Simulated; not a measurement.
V$_{3}$Pt: opening a crack plane

V$_{3}$Pt, Pm-3m, a = 3.830 Å. The structure is a COD entry; whether it is the stable form wasn't checked. The program: PBE, PAW, 420 eV, Γ-centred 12×12×4 mesh on 12 atoms, Gaussian smearing 0.15 eV; no spin polarisation. One cut on (100) per cell of 12 atoms is opened rigidly by x, between planes of Pt+V and V that stand 1.92 Å apart; y is the energy per area (14.669 Å², 1 eV/Å² = 16.02 J/m²).

```
x (Å) y (J/m²)
 0.00     0.000
 0.50         ?
 1.00     2.400
 2.00     4.348
 3.00     4.991
 6.00     5.168
```

Problem. Fit the universal binding curve y = W[1 − (1 + x/l) e^(−x/l)] to the other rows, give the peak stress, and predict the missing value.

Solution. Least squares gives W = 5.22 J/m² and l = 0.632 Å. The stress dy/dx peaks at x = l with W/(e l) = 30.4 GPa, for rigid faces. At x = 0.50: x/l = 0.791, y = 0.981 J/m². The run gave 0.886 J/m², so the fit is 0.095 J/m² too high, a small miss on the scale of the series.

Spin–orbit coupling is left out, which can shift energies with elements as heavy as these.

Cost: 6 runs of about 23 core-minutes in all, on Arm Neoverse V1 (shared hosts).